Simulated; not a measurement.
Crystal: LaP2Ru2.

```
CELL_PARAMETERS angstrom
-2.01271 2.01271 5.47562
2.01271 -2.01271 5.47562
2.01271 2.01271 -5.47562
ATOMIC_POSITIONS crystal
La 0.00000 0.00000 0.00000
Ru 0.25000 0.75000 0.50000
Ru 0.75000 0.25000 0.50000
P 0.35491 0.35491 0.00000
P 0.64509 0.64509 0.00000
```

The cell is a database's computed one.

```yaml
Program: an electronic-structure code
Task: single point
Functional: PBE
Potentials_or_basis: built-in PAW
Cutoff: "420 eV (not typed: the program's choice for these potentials)"
k_mesh: 9 × 9 × 9
Occupations: fermi-dirac, width 0.05 eV
Spin: no spin polarisation
```

On this cell: pressure 2.1 GPa; largest force 0.382 eV/Å; band gap on the k mesh none (metal or under the smearing width).

The same run follows on a disturbed copy (atoms moved at random, drawn with an rms of 0.05 Å):

```
La Ru P
1.0
    -2.01271    2.01271    5.47562
     2.01271   -2.01271    5.47562
     2.01271    2.01271   -5.47562
La Ru P
1 2 2
Cartesian
  -0.0429 -0.0018 -0.0253
  1.9947 0.0068 2.7272
  -0.0108 2.0112 2.7232
  0.0571 -0.0080 3.8729
  0.0263 0.0158 7.0794
```

What changes?

The energy (extrapolated to zero smearing) moves by +12.3 meV/atom; pressure 3.1 GPa; largest force 1.037 eV/Å; band gap on the k mesh none (metal or under the smearing width).

Forces on the atoms (eV/Å):
```
La   0.168  0.012  0.096
Ru   0.802  0.002 -0.039
Ru   0.330  0.026  0.152
P   -0.865  0.086  0.565
P   -0.435 -0.126 -0.775
```

Stress tensor (GPa, compression positive):
```
 3.63  0.00 -0.78
 0.00  2.96  0.43
-0.78  0.43  2.60
```

Run times: of two timed runs behind this (PBE single point; inputs of 5 atoms), the shorter took 6.5 s of wall time and the longer 88 s, on 2 threads of Intel Xeon at 2.7 GHz. Launch command: `dft run input.yaml --threads 2 --pin off --max-ram 5120MiB --backend cpu --events-out ev --progress --plain --runs-dir out`. The hosts were shared, and the program was a development build.
